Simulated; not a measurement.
# MoPt (P-6m2): equation of state

Aim: energy against volume of MoPt in PBEsol, for its equilibrium volume and stiffness.

Everything below comes from runs of the program. Logs are shortened: lines on timing, memory, paths and dates and some standing lists are left out, and cuts for length are marked.

### 1 Starting point

The structure is hexagonal, space group P-6m2 (No. 187). Conventional cell: a = 2.821 Å, b = 2.821 Å, c = 4.527 Å, α = 90.00°, β = 90.00°, γ = 120.00°. Pt (site symmetry -6m2) is surrounded by 6 Mo at 2.79 Å and 6 Pt at 2.82 Å. Around Mo (site symmetry -6m2) lie 6 Pt at 2.79 Å and 6 Mo at 2.82 Å.

The cell comes from a database or a generator and needn't be the stable form of this composition.

### 2 Equation of state, PBEsol

Potentials or basis: all-electron LAPW, scalar-relativistic.

No new run: the results of the series are fitted here.

Results:

| Quantity | Value |
| --- | --- |
| Equilibrium volume | 14.98 Å³/atom |
| Bulk modulus at fixed shape and positions | 295 GPa |
| Pressure derivative of the bulk modulus | 4.8 |

Energy against volume, from the lowest point:
```tsv
volume (Å³/atom)	energy (meV/atom)
14.669	6.35
14.981	0.00
15.293	5.66
15.605	21.94
15.917	47.66
16.230	81.73
16.542	123.16
```

Caveat: the cell was scaled at fixed shape and fractional positions, which overstates the stiffness of a crystal with free parameters, most of all of layers and chains. Spin-orbit coupling is left out, which matters for the levels of Pt.

Run time: the PBEsol equation of state behind this (2 atoms in its input) took 5.8 min (wall time) on one thread of Arm Neoverse V2. The host was shared, and the program was a development build.
